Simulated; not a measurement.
# r2SCAN + D3(BJ)-ATM volumes against measured ones

Plane waves and PAW to 500 eV, scalar-relativistic (no spin–orbit coupling). k-meshes: BaThO3 6×6×6, ThGa2 (P6/mmm) 8×8×6, ThGa2 (I4_1/amd) 10×10×10, ThGe2Pd2 8×8×8, ThSi 4×6×4. Gaussian smearing of 0.05 eV, spin: none. Each cell was relaxed to zero pressure and fitted.

```
        compound  space group  measured volume (Å³/atom)
          BaThO3        Pm-3m                      17.98
  ThGa2 (P6/mmm)       P6/mmm                      22.17
ThGa2 (I4_1/amd)     I4_1/amd                      21.95
        ThGe2Pd2       I4/mmm                      18.64
            ThSi         Pnma                      24.08
```

(1) How far off is r2SCAN + D3(BJ)-ATM?

Results:

(1) 
```csv
compound,computed V0 (Å³/atom),error (%),B0 (GPa)
BaThO3,19.03,+5.8,121
ThGa2 (P6/mmm),21.97,-0.9,104
ThGa2 (I4_1/amd),21.96,0.0,105
ThGe2Pd2,18.76,+0.7,144
ThSi,24.19,+0.5,98
```

Over these 5 crystals the mean error is +1.2 % and the mean absolute one 1.6 %. The measured cells are mostly at room temperature, the calculation at zero kelvin without zero-point motion; part of the error can come from the PAW datasets, made for PBE, and from the spin–orbit coupling left out. Runs with a U, poor fits and states in doubt are left out.

Caveats: pairwise dispersion coefficients are little tested past Rn; the cell was built from a structure type's sites at the measured volume.

Cost: 30 of the runs behind this (inputs of 3 to 8 atoms) took 1.6 to 54 s of wall time each (median 14 s), on 4 to 8 threads of Arm Neoverse V1 or Arm Neoverse V2. Launch command of the longest: `dft run input.yaml --threads 8 --pin off --max-ram 12288MiB --backend cpu --events-out ev --progress --plain --runs-dir out`. The hosts were shared, and the program was a development build.
